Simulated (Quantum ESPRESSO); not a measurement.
# HfTe2 (P-3m1) in Quantum ESPRESSO: further runs, part 2 of 2

Quantum ESPRESSO 7.5. The steps go on from the part before.

**3. Wannier functions, LDA**

Contents of pw.in:

```
&CONTROL
  calculation = 'scf'
  prefix = 'pwscf'
  outdir = './tmp'
  pseudo_dir = './pseudo'
  tprnfor = .true.
  tstress = .true.
  disk_io = 'low'
/
&SYSTEM
  ibrav = 0
  nat = 3
  ntyp = 2
  ecutwfc = 36
  ecutrho = 216
  nbnd = 19
  occupations = 'smearing'
  smearing = 'fd'
  degauss = 0.00367493
/
&ELECTRONS
  conv_thr = 6d-10
  electron_maxstep = 120
  mixing_beta = 0.5
/
ATOMIC_SPECIES
Hf   178.4900 Hf.LDA_PW-JTH.UPF
Te   127.6000 Te.LDA_PW-JTH.UPF
CELL_PARAMETERS angstrom
   3.9924001523    0.0000000000    0.0000000000
  -1.9962000762    3.4575199540    0.0000000000
   0.0000000000    0.0000000000    7.0323627100
ATOMIC_POSITIONS crystal
Hf     0.0000000000    0.0000000000    0.0000000000
Te     0.6666666667    0.3333333333    0.7526993500
Te     0.3333333333    0.6666666667    0.2473006500
K_POINTS automatic
6 6 3 0 0 0
```

Contents of nscf.in:

```
&CONTROL
  calculation = 'nscf'
  prefix = 'pwscf'
  outdir = './tmp'
  pseudo_dir = './pseudo'
  disk_io = 'low'
/
&SYSTEM
  ibrav = 0
  nat = 3
  ntyp = 2
  ecutwfc = 36
  ecutrho = 216
  nbnd = 32
  occupations = 'smearing'
  smearing = 'fd'
  degauss = 0.00367493
  nosym = .true.
  noinv = .true.
/
&ELECTRONS
  conv_thr = 1d-09
  electron_maxstep = 120
  mixing_beta = 0.5
  diago_full_acc = .true.
/
ATOMIC_SPECIES
Hf   178.4900 Hf.LDA_PW-JTH.UPF
Te   127.6000 Te.LDA_PW-JTH.UPF
CELL_PARAMETERS angstrom
   3.9924001523    0.0000000000    0.0000000000
  -1.9962000762    3.4575199540    0.0000000000
   0.0000000000    0.0000000000    7.0323627100
ATOMIC_POSITIONS crystal
Hf     0.0000000000    0.0000000000    0.0000000000
Te     0.6666666667    0.3333333333    0.7526993500
Te     0.3333333333    0.6666666667    0.2473006500
K_POINTS crystal
50
  0.00000000   0.00000000   0.00000000 2.00000000e-02
  0.00000000   0.00000000   0.50000000 2.00000000e-02
  0.00000000   0.20000000   0.00000000 2.00000000e-02
  0.00000000   0.20000000   0.50000000 2.00000000e-02
  0.00000000   0.40000000   0.00000000 2.00000000e-02
  0.00000000   0.40000000   0.50000000 2.00000000e-02
[... 42 lines left out ...]
  0.80000000   0.80000000   0.00000000 2.00000000e-02
  0.80000000   0.80000000   0.50000000 2.00000000e-02
```

Contents of pw2wan.in:

```
&INPUTPP
  prefix = 'pwscf'
  outdir = './tmp'
  seedname = 'w'
  write_mmn = .true.
  write_amn = .true.
/
```

Contents of bands.in:

```
&CONTROL
  calculation = 'bands'
  prefix = 'pwscf'
  outdir = './tmp'
  pseudo_dir = './pseudo'
  disk_io = 'low'
/
&SYSTEM
  ibrav = 0
  nat = 3
  ntyp = 2
  ecutwfc = 36
  ecutrho = 216
  nbnd = 32
  occupations = 'smearing'
  smearing = 'fd'
  degauss = 0.00367493
/
&ELECTRONS
  conv_thr = 1d-08
  electron_maxstep = 120
  mixing_beta = 0.5
  diago_full_acc = .true.
/
ATOMIC_SPECIES
Hf   178.4900 Hf.LDA_PW-JTH.UPF
Te   127.6000 Te.LDA_PW-JTH.UPF
CELL_PARAMETERS angstrom
   3.9924001523    0.0000000000    0.0000000000
  -1.9962000762    3.4575199540    0.0000000000
   0.0000000000    0.0000000000    7.0323627100
ATOMIC_POSITIONS crystal
Hf     0.0000000000    0.0000000000    0.0000000000
Te     0.6666666667    0.3333333333    0.7526993500
Te     0.3333333333    0.6666666667    0.2473006500
K_POINTS crystal
87
  0.00000000   0.00000000   0.00000000 1
  0.04166700   0.00000000   0.00000000 1
  0.08333300   0.00000000   0.00000000 1
  0.12500000   0.00000000   0.00000000 1
  0.16666700   0.00000000   0.00000000 1
  0.20833300   0.00000000   0.00000000 1
[... 79 lines left out ...]
  0.33333300   0.33333300   0.41666700 1
  0.33333300   0.33333300   0.50000000 1
```

Contents of w.win:

```
num_wann = 17
num_bands = 28
guiding_centres = true
dis_froz_max = 7.86
dis_num_iter = 600
dis_mix_ratio = 0.5
dis_conv_tol = 1.0d-9
num_iter = 400
conv_tol = 1.0d-9
conv_window = 4
num_print_cycles = 40
fermi_energy = 6.8596
bands_plot = true
write_hr = true
mp_grid = 5 5 2
exclude_bands = 1-4
begin projections
Hf: s;p;d
Te: s;p
end projections
begin unit_cell_cart
ang
  3.9924001523   0.0000000000   0.0000000000
 -1.9962000762   3.4575199540   0.0000000000
  0.0000000000   0.0000000000   7.0323627100
end unit_cell_cart
begin atoms_frac
Hf   0.0000000000   0.0000000000   0.0000000000
Te   0.6666666667   0.3333333333   0.7526993500
Te   0.3333333333   0.6666666667   0.2473006500
end atoms_frac
begin kpoint_path
G   0.0000000000   0.0000000000   0.0000000000  M   0.5000000000   0.0000000000   0.0000000000
M   0.5000000000   0.0000000000   0.0000000000  K   0.3333333333   0.3333333333   0.0000000000
K   0.3333333333   0.3333333333   0.0000000000  G   0.0000000000   0.0000000000   0.0000000000
G   0.0000000000   0.0000000000   0.0000000000  A   0.0000000000   0.0000000000   0.5000000000
A   0.0000000000   0.0000000000   0.5000000000  L   0.5000000000   0.0000000000   0.5000000000
L   0.5000000000   0.0000000000   0.5000000000  H   0.3333333333   0.3333333333   0.5000000000
H   0.3333333333   0.3333333333   0.5000000000  A   0.0000000000   0.0000000000   0.5000000000
L   0.5000000000   0.0000000000   0.5000000000  M   0.5000000000   0.0000000000   0.0000000000
K   0.3333333333   0.3333333333   0.0000000000  H   0.3333333333   0.3333333333   0.5000000000
end kpoint_path
bands_num_points = 12
begin kpoints
  0.00000000   0.00000000   0.00000000
  0.00000000   0.00000000   0.50000000
  0.00000000   0.20000000   0.00000000
  0.00000000   0.20000000   0.50000000
  0.00000000   0.40000000   0.00000000
  0.00000000   0.40000000   0.50000000
[... 42 lines left out ...]
  0.80000000   0.80000000   0.00000000
  0.80000000   0.80000000   0.50000000
end kpoints
```

Potentials or basis: JTH 2.0 LDA.

On the command line:

```console
> OMP_NUM_THREADS=1 pw.x -in pw.in > pw.out
> OMP_NUM_THREADS=1 pw.x -in nscf.in > nscf.out
> wannier90.x -pp w
> OMP_NUM_THREADS=1 pw2wannier90.x -in pw2wan.in > pw2wan.out
> wannier90.x w
> OMP_NUM_THREADS=1 pw.x -in bands.in > bands.out
```

pw.out:

```text
This program is part of the open-source Quantum ESPRESSO suite
     for quantum simulation of materials; please cite
         "P. Giannozzi et al., J. Phys.:Condens. Matter 21 395502 (2009);
         "P. Giannozzi et al., J. Phys.:Condens. Matter 29 465901 (2017);
         "P. Giannozzi et al., J. Chem. Phys. 152 154105 (2020);
     in publications or presentations arising from this work. More details at

     file Hf.LDA_PW-JTH.UPF: wavefunction(s)  5S 5P 6P 5D 0D renormalized
     file Te.LDA_PW-JTH.UPF: wavefunction(s)  0S 0P renormalized
     Message from routine setup:
     using ibrav=0 with symmetry is DISCOURAGED, use correct ibrav instead

     G-vector sticks info
     --------------------
     sticks:   dense  smooth     PW     G-vecs:    dense   smooth      PW
     Sum         847     559    163                35109    19125    3105

     Using Slab Decomposition

     bravais-lattice index     =            0
[... 295 lines left out ...]
     4.1722   4.4449   4.7029   5.0336   7.8430   8.6888   9.1525  10.2251
    11.4204  11.8443  12.4241

     the Fermi energy is     6.8596 ev

!    total energy              =   -1380.92133897 Ry
     total all-electron energy =     -1380.921339 Ry
     estimated scf accuracy    <          2.2E-11 Ry
     smearing contrib. (-TS)   =      -0.00069567 Ry
     internal energy E=F+TS    =   -1380.92064330 Ry

     The total energy is F=E-TS. E is the sum of the following terms:
     one-electron contribution =     -57.21291492 Ry
     hartree contribution      =      35.75020429 Ry
     xc contribution           =     -41.18124980 Ry
     ewald contribution        =     -83.83247351 Ry
     one-center paw contrib.   =   -1234.44420936 Ry

     convergence has been achieved in  10 iterations

     negative rho (up, down):  1.280E-02 0.000E+00

     Forces acting on atoms (cartesian axes, Ry/au):

     atom    1 type  1   force =     0.00000000   -0.00000000    0.00000000
     atom    2 type  2   force =     0.00000000    0.00000000    0.00826180
     atom    3 type  2   force =    -0.00000000   -0.00000000   -0.00826180

     Total force =     0.011684     Total SCF correction =     0.000008

     Computing stress (Cartesian axis) and pressure

     negative rho (up, down):  1.280E-02 0.000E+00
          total   stress  (Ry/bohr**3)                   (kbar)     P=      -37.96
  -0.00028926  -0.00000000   0.00000000          -42.55       -0.00        0.00
  -0.00000000  -0.00028926   0.00000000           -0.00      -42.55        0.00
   0.00000000   0.00000000  -0.00019572            0.00        0.00      -28.79

=------------------------------------------------------------------------------=
   JOB DONE.
=------------------------------------------------------------------------------=
```

Results:

| Property | Result |
| --- | --- |
| Free energy | -18788.3920 eV |
| Pressure | -3.8 GPa |
| Largest force | 0.212 eV/Å |
| Band gap on the k mesh | none (metal or under the smearing width) |
| Total Wannier spread | 28.96 Å² over 17 functions |
| RMS miss of the Wannier bands | 0.010 eV |

Forces on the atoms (eV/Å):
```
Hf   0.000  0.000  0.000
Te   0.000  0.000  0.212
Te   0.000  0.000 -0.212
```

Levels at the corners of the path, in eV from the Fermi level:
```csv
point,band 9,band 10,band 11,band 12,band 13,band 14,band 15,band 16
Γ,-2.19,-0.22,0.30,0.30,0.81,0.85,0.85,3.91
M,-2.61,-2.32,-2.20,-1.26,0.08,2.29,2.29,3.32
K,-3.60,-2.33,-2.33,-2.27,1.34,2.27,2.27,3.46
Γ,-2.19,-0.22,0.30,0.30,0.81,0.85,0.85,3.91
A,-2.16,-2.16,0.17,0.17,0.83,0.83,1.28,4.31
L,-2.57,-2.32,-1.31,-1.03,-0.11,2.29,2.30,3.66
H,-3.77,-2.72,-2.00,-2.00,1.44,1.78,1.78,4.22
A,-2.16,-2.16,0.17,0.17,0.83,0.83,1.28,4.31
L,-2.57,-2.32,-1.31,-1.03,-0.11,2.29,2.30,3.66
M,-2.61,-2.32,-2.20,-1.26,0.08,2.29,2.29,3.32
K,-3.60,-2.33,-2.33,-2.27,1.34,2.27,2.27,3.46
H,-3.77,-2.72,-2.00,-2.00,1.44,1.78,1.78,4.22
```

Wannier functions:
| function | nearest atom | distance (Å) | spread (Å²) | on-site energy from the reference level (eV) |
| --- | --- | --- | --- | --- |
| 1 | 1 Hf | 1.00 | 2.09 | 2.48 |
| 2 | 1 Hf | 1.04 | 2.05 | 2.65 |
| 3 | 1 Hf | 0.98 | 2.01 | 2.30 |
| 4 | 1 Hf | 0.98 | 2.11 | 2.47 |
| 5 | 1 Hf | 1.04 | 2.04 | 2.64 |
| 6 | 1 Hf | 0.06 | 1.50 | 1.72 |
| 7 | 1 Hf | 0.08 | 1.50 | 1.73 |
| 8 | 1 Hf | 0.99 | 2.02 | 2.33 |
| 9 | 1 Hf | 1.00 | 2.08 | 2.46 |
| 10 | 2 Te | 0.52 | 1.52 | -2.21 |
| 11 | 2 Te | 0.72 | 1.42 | -1.75 |
| 12 | 2 Te | 0.72 | 1.42 | -1.74 |
| 13 | 2 Te | 0.72 | 1.42 | -1.75 |
| 14 | 3 Te | 0.52 | 1.52 | -2.21 |
| 15 | 3 Te | 0.72 | 1.42 | -1.74 |
| 16 | 3 Te | 0.72 | 1.42 | -1.75 |
| 17 | 3 Te | 0.72 | 1.42 | -1.74 |

Parts of the spread (Å²): invariant 23.73, diagonal 0.020, off-diagonal 5.22, total 28.96. Against the direct bands the interpolation misses by 10 meV (root mean square) and 64 meV at most, for states up to 1 eV over the reference level.

Caveat: the k mesh is coarse; the cutoff is low for these files, which shifts pressure and relaxed volume; spin-orbit coupling is left out, which moves the levels of the heavy elements; the Wannier minimisation didn't converge.
